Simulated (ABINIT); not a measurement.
The system is GaP.

```xyz
4
Lattice="3.8417 0.0000 0.0000 -1.9209 3.3270 0.0000 0.0000 0.0000 6.3329" Properties=species:S:1:pos:R:3 pbc="T T T"
Ga    0.0000    2.2180    0.0003
Ga    1.9209    1.1090    3.1668
P     0.0000    2.2180    2.3682
P     1.9209    1.1090    5.5346
```

Measurements of this composition are mostly on another form, of space group No. 216.

Base run:

- Program: ABINIT 10.8.3 (patched build)
- Functional: LDA-PZ
- Potentials or basis: JTH PAW LDA v2.0
- Cutoff: 544 eV
- k mesh: 8 × 8 × 4
- Occupations: fermi-dirac, width 0.05 eV
- Spin: no spin polarisation

Its results: band gap on the k mesh 1.19 eV, direct; pressure -2.7 GPa; largest force 0.008 eV/Å.

Question: After a change of settings the same cell gave: band gap on the k mesh 1.43 eV, direct; pressure 4.1 GPa; largest force 0.005 eV/Å. Which change was it?
A. functional from LDA-PZ to LDA; k mesh from 8 × 8 × 4 to 3 × 3 × 2
B. functional from LDA-PZ to revPBE; potentials or basis from JTH PAW LDA v2.0 to JTH PAW PBE v2.0
C. functional from LDA-PZ to LDA-Teter
D. functional from LDA-PZ to LDA; k mesh from 8 × 8 × 4 to 6 × 6 × 3

Answer: B.

Caveats: the PAW data sets were made with another functional, which shifts forces and pressure a little (some runs).

Timing: 7 timed runs behind this (inputs of 4 atoms) took 11 s to 2.5 min of wall time each (median 1.9 min), on one thread of Arm Neoverse V1. Of these: LDA single point (3 runs), 11 to 24 s each; revPBE band structure, 1.9 min; LDA-PZ band structure, 2.4 min; LDA-Teter band structure, 2.4 min. Launch command: `abinit run.abi > log 2>&1`. This isn't a like-for-like benchmark. The hosts were shared with other jobs.
